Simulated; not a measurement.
Wanted: the native input for a run.

```
Task                                : band structure
Functional                          : HSE06
Potentials or basis                 : built-in PAW
Cutoff                              : 420 eV (not typed: the program's choice for these potentials)
k mesh                              : 6 × 6 × 6
Occupations                         : fermi-dirac, width 0.05 eV
Spin                                : no spin polarisation
Path                                : [["G", "X", "M", "G", "R", "X"], ["M", "R"]]
Points for each segment of the path : 4
```

Crystal: TaF3.

```xyz
4
Lattice="3.9012 0.0000 0.0000 0.0000 3.9012 0.0000 0.0000 0.0000 3.9012" Properties=species:S:1:pos:R:3 pbc="T T T"
Ta    0.0000    0.0000    0.0000
F     0.0000    0.0000    1.9506
F     0.0000    1.9506    0.0000
F     1.9506    0.0000    0.0000
```

The input as run:

input

```
crystal:
  lattice:
    - [3.9012, 0.0, 0.0]
    - [0.0, 3.9012, 0.0]
    - [0.0, 0.0, 3.9012]
  atoms:
    - { symbol: Ta, position: [0.0, 0.0, 0.0] }
    - { symbol: F, position: [0.0, 0.0, 0.5] }
    - { symbol: F, position: [0.0, 0.5, 0.0] }
    - { symbol: F, position: [0.5, 0.0, 0.0] }
hamiltonian:
  xc: hse06
  pseudopotentials: { kind: paw }
kpoints:
  mp_grid: { grid: [6, 6, 6] }
  band_path:
    path:
      - [[0.0, 0.0, 0.0], [0.0, 0.5, 0.0], [0.5, 0.5, 0.0], [0.0, 0.0, 0.0], [0.5, 0.5, 0.5], [0.0, 0.5, 0.0]]
      - [[0.5, 0.5, 0.0], [0.5, 0.5, 0.5]]
    npoints: 4
scf:
  occupations: { method: fermi_dirac, width: 0.05 }
  n_extra_bands: 10
output:
  forces: true
  stress: true
  eigenvalues: true
  fatbands: false
```

It gave:

The pressure is 22.4 GPa and the band gap on the k mesh is none (metal or under the smearing width).

Caveat: spin-orbit coupling is left out, which moves the levels of the heavy elements; the PAW data sets come from PBE, with cores solved anew for the run's functional, which leaves a small shift of forces and pressure; the thresholds are loose for stress.

Wall time 45 s on 1 × NVIDIA H100 80GB HBM3 with 2 threads of AMD EPYC 7R13 Processor (Zen 3), with other jobs on the host, peak memory 2.8 GiB.
